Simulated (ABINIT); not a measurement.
ErAlO3:

```
Er Al O
1.0
     3.69546    0.00000    0.00000
     0.00000    3.69546    0.00000
     0.00000    0.00000    3.69546
Er Al O
1 1 3
Direct
  0.00000 0.00000 0.00000
  0.50000 0.50000 0.50000
  0.00000 0.50000 0.50000
  0.50000 0.00000 0.50000
  0.50000 0.50000 0.00000
```

The cell comes from a database or a generator and needn't be the stable form of this composition.

Base run:

| Property | Result |
| --- | --- |
| Program | ABINIT 10.8.3 (patched build) |
| Functional | PBE |
| Potentials or basis | JTH PAW PBE v2.0 |
| Cutoff | 626 eV |
| k mesh | 7 × 7 × 7 |
| Occupations | fermi-dirac, width 0.05 eV |
| Spin | collinear spin, ferromagnetic start |
| Starting moments | [3.0, 0.0, 0.0, 0.0, 0.0] μB |

Its results: band gap on the k mesh none (metal or under the smearing width); pressure 7.4 GPa; net moment -0.08 μB per cell; site moments Er +0.16; Al +0.00; O -0.07 μB.

**Question.** The run is repeated on the same cell with these changes: moments at the start from [3.0, 0.0, 0.0, 0.0, 0.0] to [7.0, 0.0, 0.0, 0.0, 0.0]. What comes out?

**Answer.** Band gap on the k mesh 0.48 eV, indirect (least direct gap 0.70 eV); pressure 5.7 GPa; net moment 3.00 μB per cell; site moments Er +2.81; Al -0.00; O +0.05 μB.

Caveats: the magnetic or orbital state may not be the lowest; spin-orbit coupling is left out, which moves the levels of the heavy elements; without U or exact exchange the f levels are misplaced, which can close gaps and shift moments and volumes; an odd mesh through Γ misses points on the zone boundary, where band edges often lie (some runs).

Time and hardware: of two timed runs behind this (PBE single point; inputs of 5 atoms), the shorter needed 5.4 min of wall time and the longer 5.8 min, on one thread of Arm Neoverse V2. Launch command: `abinit run.abi > log 2>&1`. The hosts were shared with other jobs.
